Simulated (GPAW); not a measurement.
# Zn2SeS (R3m) in GPAW: single point with PBEsol

Aim: the single point of Zn2SeS with PBEsol.

Everything below comes from runs of GPAW 26.7.0. Logs are shortened: lines on timing, memory, paths and dates and some standing lists are left out, and cuts for length are marked. The log counts tension as positive stress, the text compression.

## 1. The crystal as given

Symmetry: R3m, No. 160, trigonal system. Conventional cell: a = 3.907 Å, b = 3.907 Å, c = 19.151 Å, α = 90.00°, β = 90.00°, γ = 120.00°. Se (site symmetry 3m) has 4 Zn at 2.42 to 2.45 Å as nearest neighbours. Around Zn (site symmetry 3m) lie 3 S at 2.37 Å and 1 Se at 2.45 Å. Around Zn (site symmetry 3m) lie 1 S at 2.33 Å and 3 Se at 2.42 Å. Around S (site symmetry 3m) lie 4 Zn at 2.33 to 2.37 Å.

The cell comes from a database or a generator and needn't be the stable form of this composition.

## 2. Single point, PBEsol

The input, run.py:

```python
from ase import Atoms
from ase.dft.bandgap import bandgap
from ase.io import write
from ase.units import GPa
from gpaw import GPAW, PW, setup_paths

setup_paths.insert(0, '.')

atoms = Atoms(['Se', 'Zn', 'Zn', 'S'],
              cell=[[1.9537496344, 1.1279978773, 6.383653157],
                    [-1.9537496344, 1.1279978773, 6.383653157],
                    [0.0, -2.2559957547, 6.383653157]],
              scaled_positions=[[0.62452694, 0.62452694, 0.62452694],
                                [0.49637739, 0.49637739, 0.49637739],
                                [0.00374386, 0.00374386, 0.00374386],
                                [0.12535081, 0.12535081, 0.12535081]],
              pbc=True)

calc = GPAW(mode=PW(450),
            xc='PBEsol',
            kpts={'size': (7, 7, 7), 'gamma': True},
            occupations={'name': 'fermi-dirac', 'width': 0.05},
            nbands=31,
            maxiter=120,
            txt='gpaw.txt')
atoms.calc = calc
energy = atoms.get_potential_energy()
forces = atoms.get_forces()
stress = atoms.get_stress()
calc.write('gs.gpw')
write('result.traj', atoms)
print(f'Energy: {energy:.6f} eV')
print('Forces (eV/A):')
print(forces.round(4))
print('Stress (GPa):', (stress / GPa).round(3))
print('Fermi level:', round(calc.get_fermi_level(), 4), 'eV')
print(f'Gap: {bandgap(calc)[0]:.4f} eV, direct: {bandgap(calc, direct=True)[0]:.4f} eV')
```

Potentials or basis: PAW data sets generated in the run's folder for this functional, pw.

Run with:

```bash
gpaw-setup -f PBEsol S Se Zn
OMP_NUM_THREADS=1 python run.py
```

gpaw.txt:

```text
__  _  _
 | _ |_)|_||  |
 |__||  | ||/\| - 26.7.0

Input parameters:
  mode=PW(ecut=450.00000000000006),
  kpts=MonkhorstPack(size=(7, 7, 7), gamma=True),
  maxiter=120,
  nbands=31,
  occupations=Occupations(name='fermi-dirac', width=0.05),
  xc=XC(name='PBEsol')

Diagonalizing LCAO Hamiltonian
Converting LCAO to pw mode

       Se

       Zn

       S

       Zn

Atoms  # Å, Bohr magnetons
|   | symbol |        x |         y |         z |    initial magnetic moments |
|---|--------|----------|-----------|-----------|-----------------------------|
| 0 |     Se | 0.000000 | -0.000000 | 11.960290 | ( 0.0000,  0.0000,  0.0000) |
| 1 |     Zn | 0.000000 | -0.000000 |  9.506103 | ( 0.0000,  0.0000,  0.0000) |
| 2 |     Zn | 0.000000 | -0.000000 |  0.071699 | ( 0.0000,  0.0000,  0.0000) |
| 3 |      S | 0.000000 | -0.000000 |  2.400588 | ( 0.0000,  0.0000,  0.0000) |

Unit cell  # Å
| periodic |         x |         y |        z |  lengths |    angles |
|----------|-----------|-----------|----------|----------|-----------|
|      yes |  1.953750 |  1.127998 | 6.383653 | 6.770565 | 33.544158 |
|      yes | -1.953750 |  1.127998 | 6.383653 | 6.770565 | 33.544158 |
|      yes |  0.000000 | -2.255996 | 6.383653 | 6.770565 | 33.544158 |

Number of symmetries: 6
Symmetry operations  # r_c * U_cc + t_c -> r_c
|   | kind |            matrix            |
|---|------|------------------------------|
| 0 |  E   |  1, 0, 0,  0, 1, 0,  0, 0, 1 |
| 1 |  σ   |  1, 0, 0,  0, 0, 1,  0, 1, 0 |
| 2 |  σ   |  0, 1, 0,  1, 0, 0,  0, 0, 1 |
| 3 |  C3  |  0, 1, 0,  0, 0, 1,  1, 0, 0 |
| 4 |  C3  |  0, 0, 1,  1, 0, 0,  0, 1, 0 |
| 5 |  σ   |  0, 0, 1,  0, 1, 0,  1, 0, 0 |

BZ-sampling:
  Number of BZ points: 343
  Number of IBZ points: 44

  Monkhorst-Pack size: [7, 7, 7]
  Monkhorst-Pack shift: [0, 0, 0]

K-points  # in reciprocal-cell coordinates
|     |                                coordinates |     weight |
|-----|--------------------------------------------|------------|
|   0 | (  0.00000000,   0.00000000,   0.00000000) | 0.00291545 |
|   1 | (  0.14285714,   0.00000000,  -0.14285714) | 0.01749271 |
|   2 | (  0.14285714,   0.00000000,   0.00000000) | 0.01749271 |
|   3 | (  0.14285714,   0.14285714,  -0.14285714) | 0.01749271 |
|   4 | (  0.14285714,   0.14285714,   0.00000000) | 0.01749271 |
|   5 | (  0.14285714,   0.14285714,   0.14285714) | 0.00583090 |
|   6 | (  0.28571429,  -0.14285714,  -0.14285714) | 0.01749271 |
|   7 | (  0.28571429,   0.00000000,  -0.28571429) | 0.01749271 |
|   8 | (  0.28571429,   0.00000000,  -0.14285714) | 0.03498542 |
|   9 | (  0.28571429,   0.00000000,   0.00000000) | 0.01749271 |
| ... |                                            |            |
|  43 | (  0.42857143,   0.42857143,   0.42857143) | 0.00583090 |

Plane wave coefficients: 1853
Cutoff: 450.00000000000006 eV

Spin-components: 1 (collinear spins)
Bands:           31
Projectors:      22
Spin-degeneracy: 2
Datatype:        complex128

Parallelization:
  kpt:    1
  domain: 1
  band:   1

Density:
  Valence electrons: 36.0
  Components: 1
  Grid points: [35 35 35]
  Charge: 0.0  # |e|

Potential:
  Grid points: [35 35 35]

species:
  Se:
    name:    Selenium
    Z:       34.0
    valence: 6
    core:    28
    charge:  0.0  # [|e|]
    compensation charges:
      type: gauss
      rc: 0.27  # [Å]
      lmax: 2
    cutoffs:
      filter: 1.77  # [Å]
      core: 2.67  # [Å]
    projectors
    | kind |    occ | energy [eV] | rcut [Å] |
    |------|--------|-------------|----------|
    |   4s |  2.000 |     -17.281 |    0.847 |
    |   4p |  4.000 |      -6.511 |    1.005 |
    |    s |        |       9.930 |    0.847 |
    |    p |        |      20.700 |    1.005 |
    |    d |        |       0.000 |    0.847 |

    Using partial waves for Se as LCAO basis

  Zn:
    name:    Zinc
    Z:       30.0
    valence: 12
    core:    18
    charge:  0.0  # [|e|]
    compensation charges:
      type: gauss
      rc: 0.37  # [Å]
      lmax: 2
    cutoffs:
      filter: 2.14  # [Å]
      core: 2.28  # [Å]
    projectors
    | kind |    occ | energy [eV] | rcut [Å] |
    |------|--------|-------------|----------|
    |   4s |  2.000 |      -5.996 |    1.286 |
    |   4p |  0.000 |      -1.076 |    1.270 |
    |   3d | 10.000 |     -10.170 |    1.180 |
    |    s |        |      21.215 |    1.286 |
    |    p |        |      26.135 |    1.270 |
    |    d |        |      17.041 |    1.180 |

    Using partial waves for Zn as LCAO basis

  S:
    name:    Sulfur
    Z:       16.0
    valence: 6
    core:    10
    charge:  0.0  # [|e|]
    compensation charges:
      type: gauss
      rc: 0.24  # [Å]
      lmax: 2
    cutoffs:
      filter: 1.77  # [Å]
      core: 1.66  # [Å]
    projectors
    | kind |    occ | energy [eV] | rcut [Å] |
    |------|--------|-------------|----------|
    |   3s |  2.000 |     -17.192 |    0.974 |
    |   3p |  4.000 |      -6.978 |    0.979 |
    |    s |        |      10.020 |    0.974 |
    |    p |        |      20.234 |    0.979 |
    |    d |        |       0.000 |    0.900 |

    Using partial waves for S as LCAO basis

Reference energy: -174544.022155  # eV

eigensolver:
  PPCG
  Converge bands: occupied
  niter=2

density mixing:
  MSR1-Mixer
  Pratt-step length: 0.05
  Maximum mixing coefficient: 0.75
  Old densities: 10
  SVD Regularization: 0.005
  Good broyden scale: 1.0
  Trust region scale: 1.0
  Backstep threshold: 4.0
  History deletion threshold: 6.0
  Fourier metric: weight=20.0, sigma=0.015

occupation numbers:
  Fermi-Dirac:
    width: 0.0500  # eV

poisson solver:
  ecut: 3600.0000000000005  # eV

xc functional:
  name: PBEsol with 2 nearest neighbor stencil

convergence criteria:
- Maximum [total energy] change in last 3 cyles: 0.0005 eV / valence electron
- Maximum integral of absolute [dens]ity change: 0.0001 electrons / valence electron
- Maximum integral of absolute [eigenst]ate change: 4e-08 eV^2 / valence electron
maximum number of iterations: 120

SCF iterations
|iter     | |      energy | eigst |  dens |
|---------|-|-------------|-------|-------|
|iter:   1| |  -15.002747 | -0.05 |       |
|iter:   2| |  -14.867916 | -1.80 | -1.23 |
|iter:   3| |  -14.417675 | -1.50 | -1.28 |
|iter:   4| |  -14.414084 | -2.61 | -1.82 |
|iter:   5| |  -14.415691c| -3.93 | -2.29 |
|iter:   6| |  -14.415630c| -4.57 | -3.04 |
|iter:   7| |  -14.415665c| -5.71 | -3.52 |
|iter:   8| |  -14.415675c| -6.27 | -3.83 |
|iter:   9| |  -14.415676c| -7.67c| -4.55c|

Converged in 9 steps
Energy contributions relative to reference atoms: (reference = -174544.022155)

Energy contributions:
  Kinetic:          19.493460
  Coulomb:         -16.441170
  Zero:             -0.059233
  External:          0.000000
  Xc:              -17.408733
  Entropy:          -0.000000
  Spinorbit:         0.000000
  ----------------------------
  Free energy:     -14.415676
  Extrapolated:    -14.415676

dipole moment: (-0.000000, 0.000000, -63.215363)  # |e|*Ang

Fermi level: 4.641
Eigenvalues  # (at kpt = [0.000, 0.000, 0.000])
| band index |      eig [eV] | occ [0-2] |
|------------|---------------|-----------|
|          0 |        -9.478 |     2.000 |
|        ... |               |           |
|         10 |        -2.211 |     2.000 |
|         11 |        -2.092 |     2.000 |
|         12 |        -1.592 |     2.000 |
|         13 |         2.737 |     2.000 |
|         14 |         2.737 |     2.000 |
|         15 |         3.727 |     2.000 |
[... 8 lines left out ...]
|         24 |        10.350 |     0.000 |
|         25 |        12.330 |     0.000 |
|        ... |               |           |
|         30 |        16.963 |     0.000 |

Gap: 1.370 eV
Transition (v -> c):
  (s=0, k=0, n=17, [0.00, 0.00, 0.00]) -> (s=0, k=0, n=18, [0.00, 0.00, 0.00])
No difference between direct/indirect transitions

Forces  # eV/Ang
|        x |        y |        z |
|----------|----------|----------|
|  0.00000 |  0.00000 | -0.01864 |  # Se   0
|  0.00000 |  0.00000 | -0.00671 |  # Zn   1
|  0.00000 | -0.00000 |  0.01264 |  # Zn   2
| -0.00000 | -0.00000 |  0.01271 |  # S    3

Stress tensor  # eV/Ang^3
|        x |        y |        z |
|----------|----------|----------|
| 0.010048 | 0.000000 | 0.000000 |
| 0.000000 | 0.010048 | 0.000000 |
| 0.000000 | 0.000000 | 0.009915 |

# Writing to gs.gpw (mode='')
```

It took 2.2 min on 1 thread of Arm Neoverse V1, shared host; peak memory 0.25 GiB.

What came out:

```yaml
Free_energy: -14.4157 eV
Pressure: -1.6 GPa
Largest_force: 0.019 eV/Å
Band_gap_on_the_k_mesh: 1.37 eV, direct
```

Forces on the atoms (eV/Å):
```
Se   0.000  0.000 -0.019
Zn   0.000  0.000 -0.007
Zn   0.000  0.000  0.013
S    0.000  0.000  0.013
```

Levels at points of the mesh, in eV from the valence-band top:
```csv
k point,band 14,band 15,band 16,band 17,band 18,band 19,band 20,band 21,band 22,band 23
"(0.00, 0.00, 0.00)",-1.18,-1.18,-0.19,0.00,0.00,1.37,2.73,5.81,5.81,5.88
```

Caveat: the cutoff is short for stress and forces, so pressures can be off by a GPa or more; an odd mesh through Γ misses points on the zone boundary, where band edges often lie; the program warned that so skewed a cell can give wrong results.
